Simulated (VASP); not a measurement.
AgO:

```
Ag O
1.0
     0.00000    2.40800    2.40800
     2.40800    0.00000    2.40800
     2.40800    2.40800    0.00000
Ag O
1 1
Cartesian
  0.0000 0.0000 0.0000
  3.6120 3.6120 3.6120
```

* Program: VASP 6.6.1
* Task: single point
* Functional: PBE
* Potentials or basis: VASP PAW PBE potentials, release 64 (Ag, O)
* Cutoff: 520 eV
* k mesh: 10 × 10 × 10
* Occupations: fermi-dirac, width 0.05 eV
* Spin: no spin polarisation

On this cell: pressure 17.9 GPa; largest force zero by symmetry; band gap on the k mesh none (metal or under the smearing width).

The same run follows on a disturbed copy (atoms moved at random, drawn with an rms of 0.05 Å):

```
CELL_PARAMETERS angstrom
0.00000 2.40800 2.40800
2.40800 0.00000 2.40800
2.40800 2.40800 0.00000
ATOMIC_POSITIONS crystal
Ag 0.01559 0.98792 0.98728
O 0.74826 0.74393 0.74886
```

Problem. What does the disturbed cell give?

Solution. The energy (extrapolated to zero smearing) moves by +2.9 meV/atom; pressure 18.0 GPa; largest force 0.277 eV/Å; band gap on the k mesh none (metal or under the smearing width).

Forces on the atoms (eV/Å):
```
Ag   0.200 -0.121 -0.149
O   -0.200  0.121  0.149
```

Stress tensor (GPa, compression positive):
```
18.00 -1.64 -1.10
-1.64 18.08  2.37
-1.10  2.37 18.05
```

Caveats: an odd number of electrons without spin polarisation forces a metal; a magnetic or distorted state may lie lower; so large a pressure means that the cell lies far from this level's equilibrium, or that cutoff or potentials fall short (some runs).

Of two timed runs behind this (PBE single point; inputs of 2 atoms), the shorter took 21 s of wall time and the longer 4.7 min, on one MPI rank of Intel Xeon Platinum 8488C (Sapphire Rapids). Launch command: `mpirun -np 1 vasp_std > vasp.out`. The hosts were shared, so the times are rough.
